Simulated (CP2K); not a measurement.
Crystal: SiO2.

```xyz
12
Lattice="8.2771 0.0000 0.0000 0.0000 5.0551 0.0000 0.0000 -2.6197 4.3233" Properties=species:S:1:pos:R:3 pbc="T T T"
Si    0.5187    2.4672    1.4324
Si    4.6573   -0.0535    2.8523
Si    3.6198    2.4672    1.4324
Si    7.7583   -0.0535    2.8523
O     7.9185    3.4930    2.3115
O     4.1385    0.9658    1.7145
O     0.3586    0.1668    4.1853
O     6.2078    0.2201    3.1939
O     3.7800    0.1668    4.1853
O     2.0693    2.6175    1.8434
O     4.4971    3.4930    2.3115
O     0.0000    0.9658    1.7145
```

The cell comes from a database or a generator and needn't be the stable form of this composition.

Base run:

```yaml
Program: CP2K 2026.2
Functional: PBE
Potentials_or_basis: GTH_POTENTIALS Si GTH-PADE-q4, O GTH-PADE-q6; DZVP-MOLOPT-SR-GTH basis
Density_cutoff: 8163 eV
k_mesh: 3 × 5 × 5
Occupations: fermi-dirac, width 0.05 eV
Spin: no spin polarisation
```

Its results: band gap on the k mesh 7.52 eV, direct; pressure -0.6 GPa; largest force 0.051 eV/Å.

Problem. The run is repeated on the same cell with these changes: potentials or basis from GTH_POTENTIALS Si GTH-PADE-q4, O GTH-PADE-q6; DZVP-MOLOPT-SR-GTH basis to POTENTIAL_UZH Si GTH-SCAN-q4, O GTH-SCAN-q6; DZVP-MOLOPT-SR-GTH basis; potentials from Si GTH-PADE-q4 of GTH_POTENTIALS, O GTH-PADE-q6 of GTH_POTENTIALS to Si GTH-SCAN-q4 of POTENTIAL_UZH, O GTH-SCAN-q6 of POTENTIAL_UZH. What comes out?

Solution. Band gap on the k mesh 7.74 eV, direct; pressure 3.8 GPa; largest force 0.337 eV/Å.

Caveats: the potentials were made for another functional, which shifts forces and pressure; an odd mesh through Γ misses points on the zone boundary, where band edges often lie; the basis of atomic orbitals isn't converged, which shifts pressures, moduli and gaps.

Run times: of two timed runs behind this (inputs of 12 atoms), the shorter needed 27 s of wall time and the longer 30 s, on 2 MPI ranks of Arm Neoverse V1. Launch command: `OMP_NUM_THREADS=1 mpirun -n 2 cp2k.psmp -i sio2_charges.inp -o sio2_charges.out`. The hosts were shared with other jobs.
